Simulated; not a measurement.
**LaBi₂Au: relaxation**

input.yaml:

```yaml
crystal:
  lattice:
    - [4.61957, 0.0, 0.0]
    - [0.0, 4.61957, 0.0]
    - [0.0, 0.0, 9.928628]
  atoms:
    - { symbol: Bi, position: [0.25, 0.25, 0.818] }
    - { symbol: Bi, position: [0.75, 0.75, 0.182] }
    - { symbol: La, position: [0.75, 0.75, 0.7622] }
    - { symbol: La, position: [0.25, 0.25, 0.2378] }
    - { symbol: Bi, position: [0.75, 0.25, 0.5] }
    - { symbol: Bi, position: [0.25, 0.75, 0.5] }
    - { symbol: Au, position: [0.75, 0.25, 0.0] }
    - { symbol: Au, position: [0.25, 0.75, 0.0] }
  symmetry: { tolerance: 0.0003 }
kpoints:
  mp_grid: { grid: [7, 7, 4], shift: [0, 0, 0] }
magnetization:
  spin_polarized: false
scf:
  occupations: { method: fermi_dirac }
  lower_state_search: "off"
hamiltonian:
  pseudopotentials: { kind: paw }
  xc: pbe
basis:
  ecutwfc: 420
  fft_grid_basis: typed
relax:
  max_steps: 40
  cell: { p_target: 0.0 }
  f_tol: 0.03
output:
  forces: true
  stress: true
  eigenvalues: true
  bader: true
  populations: true
  elf: true
  write_potential: true
  volumetric_format: npy
  dos:
    e_range: [-12, 8]
    de: 0.05
    projected: { site_lists: { Au: [Au], Bi: [Bi], La: [La] } }
checkpoint:
  read: saved_state
```

Launch command:

```bash
dft run input.yaml --threads 2 --pin off --max-ram 3584MiB --backend cpu --events-out ev --progress --plain --runs-dir out
```

Origin of the cell: a database entry, scaled a little.

The smearing width isn't typed, so it takes its default of 0.1 eV.

The saved state is a converged single point of the same cell.

Steps («new basis» is an SCF on plane waves selected anew at the same cell):

```json
{"step": "1", "ΔF (meV/atom)": "0.0", "max force component (eV/Å)": "0.451", "P (GPa)": "5.57", "volume (Å³)": "211.88", "SCF iterations": "7", "step was": "accepted"}
{"step": "2", "ΔF (meV/atom)": "-11.2", "max force component (eV/Å)": "0.357", "P (GPa)": "-3.41", "volume (Å³)": "241.08", "SCF iterations": "9", "step was": "accepted"}
{"step": "3", "ΔF (meV/atom)": "-33.0", "max force component (eV/Å)": "0.115", "P (GPa)": "-0.56", "volume (Å³)": "229.49", "SCF iterations": "8", "step was": "accepted"}
{"step": "4", "ΔF (meV/atom)": "-33.8", "max force component (eV/Å)": "0.038", "P (GPa)": "-0.05", "volume (Å³)": "227.77", "SCF iterations": "6", "step was": "accepted"}
{"step": "5", "ΔF (meV/atom)": "-33.9", "max force component (eV/Å)": "0.010", "P (GPa)": "0.03", "volume (Å³)": "227.54", "SCF iterations": "7", "step was": "accepted"}
{"step": "6", "ΔF (meV/atom)": "-34.0", "max force component (eV/Å)": "0.004", "P (GPa)": "0.00", "volume (Å³)": "227.68", "SCF iterations": "7", "step was": "accepted"}
{"step": "7", "ΔF (meV/atom)": "-34.3", "max force component (eV/Å)": "0.004", "P (GPa)": "-0.01", "volume (Å³)": "227.68", "SCF iterations": "7", "step was": "new basis"}
```

Step 1, with forces in eV/Å:

```xyz
8
Lattice="4.620 0.000 0.000 0.000 4.620 0.000 0.000 0.000 9.929" Properties=species:S:1:pos:R:3:forces:R:3 pbc="T T T" step=1
Bi    1.155    1.155    8.122    0.000    0.000   -0.451
Bi    3.465    3.465    1.807    0.000    0.000    0.451
La    3.465    3.465    7.568    0.000    0.000   -0.067
La    1.155    1.155    2.361    0.000    0.000    0.067
Bi    3.465    1.155    4.964    0.000    0.000    0.000
Bi    1.155    3.465    4.964    0.000    0.000    0.000
Au    3.465    1.155    0.000    0.000    0.000    0.000
Au    1.155    3.465    0.000    0.000    0.000    0.000
```

Step 2, with forces in eV/Å:

```xyz
8
Lattice="4.845 0.000 0.000 0.000 4.845 0.000 0.000 0.000 10.271" Properties=species:S:1:pos:R:3:forces:R:3 pbc="T T T" step=2
Bi    1.211    1.211    8.340    0.000    0.000    0.265
Bi    3.634    3.634    1.932    0.000    0.000   -0.265
La    3.634    3.634    7.822    0.000    0.000    0.357
La    1.211    1.211    2.449    0.000    0.000   -0.357
Bi    3.634    1.211    5.136    0.000    0.000    0.000
Bi    1.211    3.634    5.136    0.000    0.000    0.000
Au    3.634    1.211    0.000    0.000    0.000    0.000
Au    1.211    3.634    0.000    0.000    0.000    0.000
```

Step 3, with forces in eV/Å:

```xyz
8
Lattice="4.758 0.000 0.000 0.000 4.758 0.000 0.000 0.000 10.135" Properties=species:S:1:pos:R:3:forces:R:3 pbc="T T T" step=3
Bi    1.190    1.190    8.252    0.000    0.000    0.036
Bi    3.569    3.569    1.883    0.000    0.000   -0.036
La    3.569    3.569    7.749    0.000    0.000    0.115
La    1.190    1.190    2.386    0.000    0.000   -0.115
Bi    3.569    1.190    5.068    0.000    0.000    0.000
Bi    1.190    3.569    5.068    0.000    0.000    0.000
Au    3.569    1.190    0.000    0.000    0.000    0.000
Au    1.190    3.569    0.000    0.000    0.000    0.000
```

Step 4, with forces in eV/Å:

```xyz
8
Lattice="4.751 0.000 0.000 0.000 4.751 0.000 0.000 0.000 10.092" Properties=species:S:1:pos:R:3:forces:R:3 pbc="T T T" step=4
Bi    1.188    1.188    8.215    0.000    0.000    0.003
Bi    3.563    3.563    1.877    0.000    0.000   -0.003
La    3.563    3.563    7.733    0.000    0.000    0.038
La    1.188    1.188    2.359    0.000    0.000   -0.038
Bi    3.563    1.188    5.046    0.000    0.000    0.000
Bi    1.188    3.563    5.046    0.000    0.000    0.000
Au    3.563    1.188    0.000    0.000    0.000    0.000
Au    1.188    3.563    0.000    0.000    0.000    0.000
```

Step 7, with forces in eV/Å:

```xyz
8
Lattice="4.763 0.000 0.000 0.000 4.763 0.000 0.000 0.000 10.038" Properties=species:S:1:pos:R:3:forces:R:3 pbc="T T T" step=7
Bi    1.191    1.191    8.164    0.000    0.000    0.004
Bi    3.572    3.572    1.873    0.000    0.000   -0.004
La    3.572    3.572    7.708    0.000    0.000    0.002
La    1.191    1.191    2.330    0.000    0.000   -0.002
Bi    3.572    1.191    5.019    0.000    0.000    0.000
Bi    1.191    3.572    5.019    0.000    0.000    0.000
Au    3.572    1.191    0.000    0.000    0.000    0.000
Au    1.191    3.572    0.000    0.000    0.000    0.000
```

* Free energy lowered by: 34.3 meV/atom
* Volume change: 7.46 %
* Final pressure: -0.01 GPa
* Relaxation steps listed: 7
* Formation energy (elements under the same functional, gases as molecules, uncorrected): -0.659 eV/atom
* Gap on the mesh: none (metal)

Caveats: no spin-orbit coupling, though heavy elements are present; the relaxation held the start's symmetry, so the end may be a saddle point.

Time: 5.6 min on 2 threads of AMD EPYC 7571, on a shared host, peak memory 0.87 GiB, from a saved density.
